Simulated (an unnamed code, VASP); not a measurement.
## GaN in two plane-wave programs

One calculation is typed for both programs; each brings its own data sets. How far apart do they land? The structure shown comes from an earlier run, which isn't shown and may have moved the atoms alone.

Program: the unnamed code. Level of theory: plane waves, with VASP 6.6.1 beside it; LDA. Results are calculated unless marked as measured.

## 1. Set-up

Symmetry: P6_3mc, No. 186, hexagonal system. The conventional cell has a = 3.180 Å, b = 3.180 Å, c = 5.166 Å, α = 90.00°, β = 90.00°, γ = 120.00°. Nearest to Ga lie 4 N at 1.94 to 1.95 Å. Nearest to N lie 4 Ga at 1.94 to 1.95 Å. Farther neighbours and most contacts between anions are not listed.

As a file:

```cif
data_structure
_symmetry_space_group_name_H-M 'P 1'
_symmetry_Int_Tables_number 1
_cell_length_a 3.1800
_cell_length_b 3.1800
_cell_length_c 5.1660
_cell_angle_alpha 90.000
_cell_angle_beta 90.000
_cell_angle_gamma 120.000
_cell_volume 45.24
loop_
_atom_site_label
_atom_site_type_symbol
_atom_site_fract_x
_atom_site_fract_y
_atom_site_fract_z
_atom_site_occupancy
Ga1 Ga 0.33333 0.66667 0.00398 1
Ga2 Ga 0.66667 0.33333 0.50398 1
N3 N 0.33333 0.66667 0.38102 1
N4 N 0.66667 0.33333 0.88102 1
```

## 2. The unnamed code: elastic constants, LDA

The unnamed code runs on its default PAW (the set named soft_2) files.

Elastic constants are differences of stresses under small strains, so they test the stress and the mesh.

Input file input.yaml:

```yaml
crystal:
  lattice:
    - [3.18, 0.0, 0.0]
    - [-1.59, 2.753960784, 0.0]
    - [0.0, 0.0, 5.166]
  atoms:
    - { symbol: Ga, position: [0.3333333333, 0.6666666667, 0.0039830092] }
    - { symbol: Ga, position: [0.6666666667, 0.3333333333, 0.5039830092] }
    - { symbol: "N", position: [0.3333333333, 0.6666666667, 0.3810169908] }
    - { symbol: "N", position: [0.6666666667, 0.3333333333, 0.8810169908] }
kpoints:
  mp_grid: { grid: [9, 9, 6] }
hamiltonian:
  xc: lda
scf:
  occupations: { method: gaussian, width: 0.02 }
output:
  forces: true
  stress: true
  eigenvalues: true
elastic:
  mode: relaxed_ion
  stencil: two_point
```

Started as:

```
dft run input.yaml --threads 4 --pin off --max-ram 8192MiB --backend cpu --events-out ev --progress --plain --runs-dir out
```

Numbers of over 12 decimals in the logs are rounded to 6 here.

The log of the run:

```text
Engine: dft, aarch64-unknown-linux-gnu
Pseudopotentials: kind: paw
Pseudopotential: Ga, paw, valence charge 13, recommended cutoff 420 eV (normal), Ga.paw
Pseudopotential: N, paw, valence charge 5, recommended cutoff 420 eV (normal), N.paw
Functional definition: SPW92
  exchange = slater_x
  correlation = pw_c
Crystal: 4 atoms, lattice volume = 45.242 Å³
Basis set: ecut = 420 eV, 881 PW (Γ)
Bands: 22, of which v1, the nominal top of the filled ones, is band 18 counted from 1 (17 counted from 0)
Symmetry: 12 space group operations
Space group: P63mc (ITA 186), of the structure as read, at distance tolerance 3.6e-5 Å
k-points: 48 of 486 (time reversal used)
Non-local potential: Ga, projectors of the file, l = 0: 2, l = 1: 2, l = 2: 3, l = 3: 1
Non-local potential: N, projectors of the file, l = 0: 2, l = 1: 2, l = 2: 1
PAW form: soft (Blöchl's): semilocal exchange-correlation on the pseudo side does not see the compensation charge
PAW frozen core: Ga, regenerated for the run's functional, and the local potential with it (the file was generated under x = pbe(κ = 0.804, μ = 0.219515), c = pbe(β = 0.066725))
PAW frozen core: N, regenerated for the run's functional, and the local potential with it (the file was generated under x = pbe(κ = 0.804, μ = 0.219515), c = pbe(β = 0.066725))
PAW one-centre angular grid: Ga, 590 points (default); XC on 64 Gauss nodes
PAW one-centre angular grid: N, 110 points (default); XC on 64 Gauss nodes
Initial density: superposition of atomic densities (neutral atoms: chi_scale 0, normalization atom), corrected by the library's trained network
Initial wavefunctions: pseudopotential atomic-orbital guess
Functional: x = slater, c = lda
SCF iter   1: F=—  HF=-8164.197660 eV  |F-HF|=—  |Δ(HF+E_count)|=         —  Δρ=1.36e-2  dr2=7.96e-2  ethr=1.77e-3  ⟨swp⟩=5.4  Hψ=4352  notcnv=0
preconditioner: auto → Resta (q_TF=auto, 2.626 Å⁻¹)  ε∞=5.0  [insulator: Δε(μ)=1.881 eV  Ē_g=16.549 eV  σ=0.020 eV  W_gap=1.00  n_scr=22 (ndim 8)  ℏωp=33.1 eV  f_vac=0.009  D(μ)=0.00/eV (n_scr^D=0)  ε∞_Penn≈5.0]
SCF iter   2: F=—  HF=-8164.175265 eV  |F-HF|=—  |Δ(HF+E_count)|=   2.24e-2  Δρ=3.59e-3  dr2=3.33e-3  ethr=2.21e-4  ⟨swp⟩=2.4  Hψ=2036  notcnv=0
SCF iter   3: F=—  HF=-8164.174351 eV  |F-HF|=—  |Δ(HF+E_count)|=   9.14e-4  Δρ=1.63e-3  dr2=5.71e-4  ethr=9.26e-6  ⟨swp⟩=1.1  Hψ=1062  notcnv=0
SCF iter   4: F=—  HF=-8164.174158 eV  |F-HF|=—  |Δ(HF+E_count)|=   1.92e-4  Δρ=1.28e-4  dr2=3.98e-6  ethr=1.59e-6  ⟨swp⟩=2.2  Hψ=1801  notcnv=0
SCF iter   5: F=—  HF=-8164.174160 eV  |F-HF|=—  |Δ(HF+E_count)|=   2.17e-6  Δρ=6.37e-5  dr2=1.21e-6  ethr=1.10e-8  ⟨swp⟩=2.0  Hψ=1912  notcnv=0
SCF iter   6: F=—  HF=-8164.174158 eV  |F-HF|=—  |Δ(HF+E_count)|=   2.54e-6  Δρ=1.23e-5  dr2=7.62e-8  ethr=3.37e-9  ⟨swp⟩=2.0  Hψ=1915  notcnv=0
SCF iter   7: F=—  HF=-8164.174158 eV  |F-HF|=—  |Δ(HF+E_count)|=   1.30e-8  Δρ=4.00e-6  dr2=8.03e-9  ethr=2.12e-10  ⟨swp⟩=2.1  Hψ=1307  notcnv=0
SCF iter   8: F=—  HF=-8164.174158 eV  |F-HF|=—  |Δ(HF+E_count)|=  7.70e-10  Δρ=6.43e-7  dr2=1.11e-10  ethr=2.23e-11  ⟨swp⟩=2.9  Hψ=2016  notcnv=0
SCF iter   9: F=—  HF=-8164.174158 eV  |F-HF|=—  |Δ(HF+E_count)|=  8.19e-11  Δρ=9.06e-8  dr2=3.44e-12  ethr=3.08e-13 (applied; sched 1.00e-12)  ⟨swp⟩=3.0  Hψ=2265  notcnv=0
SCF iter  10: F=—  HF=-8164.174158 eV  |F-HF|=—  |Δ(HF+E_count)|=  2.73e-12  Δρ=2.44e-8  dr2=2.27e-13  ethr=9.56e-15 (applied; sched 1.00e-12)  ⟨swp⟩=2.0  Hψ=1681  notcnv=0
SCF iter  11: F=-8164.174158 eV  HF=-8164.174158 eV  |F-HF|=9.09e-13  |Δ(HF+E_count)|=  9.09e-13  Δρ=4.13e-9  dr2=7.81e-15  ethr=1.00e-12  ⟨swp⟩=4.0  Hψ=3770  notcnv=0
SCF 1 converged in 11 iterations: F = -8164.174158 eV  dr2 = 7.81e-15
  greatest PAW one-centre occupation: 0.996 electrons in one spin orbital (limit 2), on the Ga atom at site 0 (counted from 0), in its partial waves of l = 2
relax step   1: F+E_penalty+E_count = -8164.17415791 eV  Δ(F+E_penalty+E_count) = +0.000e0 eV  max|allowed force component| = 7.363e-4 eV/Å  Δτ_max = 0.0000 Å  (11 SCF iters, accepted)
[...]
relax step   2: F+E_penalty+E_count = -8164.17414312 eV  Δ(F+E_penalty+E_count) = -7.954e-6 eV  max|allowed force component| = 7.172e-4 eV/Å  Δτ_max = 0.0004 Å  (9 SCF iters, accepted)
[...]
relax step   3: F+E_penalty+E_count = -8164.17414302 eV  Δ(F+E_penalty+E_count) = +9.570e-8 eV  max|allowed force component| = 1.461e-3 eV/Å  Δτ_max = 0.0001 Å  (8 SCF iters, rejected (line search))
[...]
relax step   4: F+E_penalty+E_count = -8164.17414315 eV  Δ(F+E_penalty+E_count) = -3.506e-8 eV  max|allowed force component| = 2.902e-6 eV/Å  Δτ_max = 0.0000 Å  (8 SCF iters, accepted)
iter 1 solved again at ethr=1.00e-12 eV; its pass at ethr=3.10e-3 eV (dr2=1.37e-13 eV) is discarded
SCF iter   1: F=—  HF=-8164.174143 eV  |F-HF|=—  |Δ(HF+E_count)|=         —  Δρ=3.03e-9  dr2=4.10e-15  ethr=1.00e-12  ⟨swp⟩=2.0  Hψ=15398  notcnv=0
SCF iter   2: F=-8164.174143 eV  HF=-8164.174143 eV  |F-HF|=1.82e-12  |Δ(HF+E_count)|=  7.28e-12  Δρ=2.03e-9  dr2=1.68e-15  ethr=1.00e-12  ⟨swp⟩=4.0  Hψ=9577  notcnv=0
SCF 30 converged in 2 iterations: F = -8164.174143 eV  dr2 = 1.68e-15
SCF converged after 5 iterations
Free energy (F): -8164.174158 eV
Harris-Foulkes:  -8164.174158 eV  (|F-HF|=3.64e-12)
Internal energy: -8164.174158 eV  (E = F + TS)
E sigma→0 (E₀):  -8164.174158 eV
Fermi energy:    10.463605 eV
--- Per-component energies (eV) ---
  E_band       = -20.331426
  E_kinetic    = 494.130811
  E_local      = -3895.732609  (includes V_loc(G=0)·N_el)
  E_nonlocal   = 955.260671
  E_hartree    = 1788.341876
  E_xc         = -255.710112
  E_vxc        = -268.463531  (∫ρ·V_xc dr)
  E_paw        = -4070.296773  (= ΣΔE_a)
  E_vpaw       = -882.210518  (= ΣTr[D̂ρ^β])
  E_aug_tail   = 0.000014  (compensation charges beyond the density's cutoff)
  E_ewald      = -3183.785083
  E_core_change = 3.617048  (= ΣΔE_core)
  E_smearing   = -0.000000  (= −TS)
  E_closure    = -0.000000  (closes the sum)
  Σ components = -8164.174158   (vs F -8164.174158, Δ=0.00e0)
--- Forces (eV/Å), atoms counted from 1 ---
  atom   1  Ga     0.00000000     0.00000000    -0.00000023
  atom   2  Ga     0.00000000    -0.00000000    -0.00000023
  atom   3  N     -0.00000000     0.00000000    -0.00000015
  atom   4  N     -0.00000000    -0.00000000    -0.00000015
  max |Σ_I F_I| component: 7.54e-7 eV/Å
--- Stress (GPa, compression-positive) ---
       -4.808804       0.000000      -0.000000
        0.000000      -4.808804       0.000000
       -0.000000       0.000000      -3.770097
  P = ⅓ Tr σ = -4.4626 GPa (-44.626 kbar)
--- Band table (eV; the first three rows and the last of 48) ---
  k-point 0: bands = [... 14 lower, 8.4072, 9.4431, 9.4705, 9.4705, 11.4565, 13.6579, 18.5871, 19.2201]
  k-point 1: bands = [... 14 lower, 8.4751, 8.6430, 9.3961, 9.3961, 12.1191, 13.7176, 18.3932, 19.2542]
  k-point 2: bands = [... 14 lower, 8.6623, 8.6623, 9.1940, 9.1940, 13.0901, 13.8246, 17.9852, 18.3927]
  k-point 47: bands = [... 14 lower, 5.1811, 5.1811, 7.9779, 7.9779, 15.8469, 15.8469, 16.6930, 16.6930]
--- Elastic constants: 3 strain directions × 2 members + reference (group order 12) ---
  dense FFT box of the reference and of every strained cell: 24×24×36
  strains applied: 11, 33, 23; error gains: componentwise 1.00 (the most a stress slope's error grows in a printed constant), spectral 1.41 (1 for all six strains in a standard setting)
  reference relaxed by the batch: 3 steps; max|allowed force component| 7.36e-4 eV/Å at the deck's positions, 7.43e-8 at the last accepted step, 3.67e-8 by the solve of record
  largest displacement 3.2e-5 Å; the constants are those of the deck's cell at these positions:
  atoms:
    - { symbol: Ga, position: [0.333333, 0.666667, 0.00397686] }
    - { symbol: Ga, position: [0.666667, 0.333333, 0.503977] }
    - { symbol: N, position: [0.333333, 0.666667, 0.381023] }
    - { symbol: N, position: [0.666667, 0.333333, 0.881023] }
  C = ∂σ_k/∂η_j (tension-positive GPa; Voigt order 11 22 33 23 13 12):
       345.233    117.706     83.430      0.000     -0.000      0.000
       117.706    345.233     83.430      0.000     -0.000      0.000
        84.585     84.585    383.780      0.000     -0.000     -0.000
         0.000     -0.000      0.000     96.550     -0.000     -0.000
        -0.000      0.000      0.000      0.000     96.550     -0.000
        -0.000     -0.000     -0.000     -0.000     -0.000    113.764
  reference stress σ⁰ (GPa):      4.809      4.809      3.770     -0.000      0.000     -0.000
  C* (energy form; C + prestress term) asymmetry max|C*_kj − C*_jk| = 1.161e-1 GPa — a small one proves nothing (zero by symmetry where the batch's group is 432, −43m or m−3m); a large one is finite-difference/SCF noise where every solve meets its electron count
  moduli (Voigt/Reuss/Hill, GPa): K = 182.85/182.85/182.85   G = 113.94/111.10/112.52   E = 280.11   ν = 0.245
  mechanically stable: yes (min eigenvalue of sym C = 96.55 GPa)
  strain η (Voigt 11):  stress-route row diagonal C_11 = 345.23 GPa, energy-path curvature d²(F+E_count+ΔE)/dδ²/Ω₀ = 345.58 GPa
         δ    σ_11 (GPa)             F (eV)   n_scf  n_hpsi   n_pw
    -2.000e-3       4.1147       -8164.1767098       2   19540    901   relax 4 steps, max|allowed force component| 1.93e-5 eV/Å
     2.000e-3       5.4956       -8164.1712500       2   19862    905   relax 3 steps, max|allowed force component| 4.98e-7 eV/Å
  strain η (Voigt 33):  stress-route row diagonal C_33 = 383.78 GPa, energy-path curvature d²(F+E_count+ΔE)/dδ²/Ω₀ = 384.97 GPa
         δ    σ_33 (GPa)             F (eV)   n_scf  n_hpsi   n_pw
    -2.000e-3       2.9998       -8164.1760800       2    9324    905   relax 3 steps, max|allowed force component| 1.17e-6 eV/Å
     2.000e-3       4.5349       -8164.1718515       2    9532    905   relax 3 steps, max|allowed force component| 1.61e-6 eV/Å
  strain η (Voigt 23):  stress-route row diagonal C_44 = 96.55 GPa, energy-path curvature d²(F+E_count+ΔE)/dδ²/Ω₀ = 95.41 GPa
         δ    σ_23 (GPa)             F (eV)   n_scf  n_hpsi   n_pw
    -2.000e-3      -0.1931       -8164.1741432       2   27747    905   relax 3 steps, max|allowed force component| 1.58e-5 eV/Å
     2.000e-3       0.1931       -8164.1741432       2   26258    905   relax 4 steps, max|allowed force component| 2.90e-6 eV/Å
```

Run time: 56 s. Hardware: 4 threads of Arm Neoverse V2, shared host; peak memory 0.48 GiB.

In the SCF lines HF is the Harris–Foulkes energy and dr2 the Hartree energy of the density residual, in eV; the loop may stop once dr2 is under the threshold and the program's other checks hold. Hψ counts applications of the Hamiltonian.

(Part 1 of 2 ends here.)

[Lines on the potential files, build, host, timing and source positions are cut from VASP's logs without a mark.]

[Logs are printed without paths, hosts, clocks, repeated set-up lines and the standing remarks that a program may print on its own settings, such as how far it seeks lower states.]

[Hosts, paths, dates, database ids (printed as entryN), source tags and the programs' standing remarks are cut or masked in the printed files.]

[VASP runs that did not converge can be left out without a line of their own.]
